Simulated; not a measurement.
Point defect: H interstitial in BPO$_{4}$

Method: DFT PBE, scalar-relativistic, plane waves, PAW. (420 eV cutoff, 2×2×2 k-mesh, Gaussian smearing of 0.01 eV, collinear spin in charge 0 alone)

Host crystal, relaxed:

```cif
data_structure
_symmetry_space_group_name_H-M 'P 1'
_symmetry_Int_Tables_number 1
_cell_length_a 4.5919
_cell_length_b 4.5919
_cell_length_c 4.5919
_cell_angle_alpha 122.240
_cell_angle_beta 122.240
_cell_angle_gamma 86.162
_cell_volume 65.98
loop_
_atom_site_label
_atom_site_type_symbol
_atom_site_fract_x
_atom_site_fract_y
_atom_site_fract_z
_atom_site_occupancy
B1 B 0.25000 0.75000 0.50000 1
P1 P 0.00000 0.00000 0.00000 1
O1 O 0.25953 0.38580 0.39144 1
O2 O 0.61420 0.00564 0.87373 1
O3 O 0.99436 0.86809 0.60856 1
O4 O 0.13191 0.74047 0.12627 1
```

Supercell of 48 atoms, rows in host cell vectors: -2 0 -2; 0 2 2; 2 0 0. Atoms relax at the host's cell, keeping the symmetry that the supercell leaves at the site. The cell is small, so energies carry finite-size errors of tenths of an eV. The host's Kohn–Sham gap is 7.26 eV. Atoms are taken from and returned to the elements' standard states. Charged cells are corrected for image charges with the computed static dielectric tensor (mean 5.0) and aligned with the host's potential at far atoms (alignment terms reach 0.01 eV; the program doubts the alignment in some charges, where it is up to 0.01 eV). No band-filling term is added, and the Fermi level counts from the host's valence band top.

Defect: H interstitial set at (0.750, 0.250, 0.500) of the host cell. Before relaxation its nearest neighbours are 4 O at 2.16 Å.

| charge | E_f at the valence band top (eV) | over the neutral state (eV) | moment (μB) | largest move (Å) | atoms near the site |
| --- | --- | --- | --- | --- | --- |
| +1 | 0.96 | -1.89 | 0.00 | 0.19 | 4 O at 1.98 Å, 4 P at 2.79 Å |
| 0 | 2.86 | 0.00 | 1.00 | 0.10 | 4 O at 2.24 Å |
| -1 | 8.77 | 5.91 | 0.00 | 0.38 | 4 O at 2.45 Å, 4 P at 2.75 Å |

Among the charges computed the stable one is +1 at the valence band top, changing to 0 at 1.89 eV, changing to -1 at 5.91 eV. Other sites of the defect weren't tried.

Time and hardware: 8 of the runs behind this (inputs of 2 to 49 atoms) took 0.82 s to 2.1 min of wall time each (median 22 s), on 1 to 8 threads of Arm Neoverse V1 or Intel Xeon 6975P-C (Granite Rapids), where recorded. Among them: PBE single point (48 atoms), 5 s on 4 threads; PBE relaxation (3 runs, 49 atoms), 77 s to 2.1 min each on 4 threads. Launch command of the longest: `dft run input.yaml --threads 4 --pin off --max-ram 6144MiB --backend cpu --events-out ev --progress --plain --runs-dir out`. This isn't a like-for-like benchmark. Some machines were shared, so the times are rough. The program was a development build.
